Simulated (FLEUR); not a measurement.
# TiAs: single point with PBEsol+U

The system is TiAs.

```
As Ti
1.0
     3.68019    0.00000    0.00000
    -1.84009    3.18714    0.00000
     0.00000    0.00000    6.02367
As Ti
2 2
Cartesian
  0.0000 2.1248 1.5059
  1.8401 1.0624 4.5178
  0.0000 0.0000 0.0000
  0.0000 0.0000 3.0118
```

The cell is a database's computed one.

* Program: FLEUR MaX-R8.1 (later development tree)
* Task: single point
* Functional: PBEsol
* Potentials or basis: all-electron
* Basis: FLAPW
* Kmax: 4.34 1/bohr
* k mesh: 6 × 6 × 4
* Occupations: fermi-dirac, width 0.05 eV
* Spin: no spin polarisation
* Hubbard terms: Ti d U = 6 eV
* Gmax: 13.4 1/bohr
* Muffin-tin radii: As 2.26, Ti 2.26 bohr
* lmax: As 9, Ti 9
* lnonsphr: As 9, Ti 9
* Local orbitals a species: As 6, Ti 4
* Max iterations: 100
* Mixing factor: 0.05
* Mixer: Anderson
* Mixer history: 50
* Density convergence: 0.0002 me/bohr^3

```json
{
 "Band gap on the k mesh": "none (metal or under the smearing width)",
 "Valence electrons inside the program's atomic spheres": "As 19.31; Ti 9.93 (radii As 2.26, Ti 2.26 bohr)"
}
```

Levels at points of the mesh, in eV from the Fermi level:
| k point | band 30 | band 31 | band 32 | band 33 | band 34 | band 35 | band 36 | band 37 |
| --- | --- | --- | --- | --- | --- | --- | --- | --- |
| (0.00, 0.00, 0.00) | -1.70 | -0.01 | -0.01 | 0.03 | 0.03 | 0.30 | 0.33 | 0.33 |
| (0.00, 0.00, 0.50) | -2.23 | -2.23 | -2.23 | 0.62 | 0.62 | 0.67 | 0.67 | 0.67 |
| (0.00, 0.50, 0.00) | -3.65 | -3.12 | -2.00 | -1.75 | 0.67 | 1.03 | 1.24 | 1.42 |
| (0.00, 0.50, 0.50) | -2.98 | -2.64 | -2.64 | -0.44 | -0.44 | 1.52 | 1.52 | 1.53 |

Eigenvalues of the final occupation matrices:
| site | spin | trace | eigenvalues |
| --- | --- | --- | --- |
| atom type 2 | 1 | 1.65 | 0.19 0.19 0.38 0.38 0.51 |

Core levels (eV from the Fermi level):
| atom | levels |
| --- | --- |
| 1 As | 1s1/2 -11701.6, 2s1/2 -1479.9, 2p1/2 -1322.0, 2p3/2 -1285.5, 3s1/2 -184.8 |
| 2 As | 1s1/2 -11701.6, 2s1/2 -1479.9, 2p1/2 -1322.0, 2p3/2 -1285.5, 3s1/2 -184.8 |
| 3 Ti | 1s1/2 -4858.9, 2s1/2 -533.2, 2p1/2 -444.7, 2p3/2 -439.0 |
| 4 Ti | 1s1/2 -4858.9, 2s1/2 -533.2, 2p1/2 -444.7, 2p3/2 -439.0 |

Run time: 2.9 min on 1 thread of Intel(R) Xeon(R) Platinum 8259CL CPU @ 2.50GHz (Skylake/Cascade Lake) (shared host), peak memory 0.09 GiB.

Caveat: U without spin polarisation on a metal has little footing; the U is typed as a test and isn't derived for this compound.
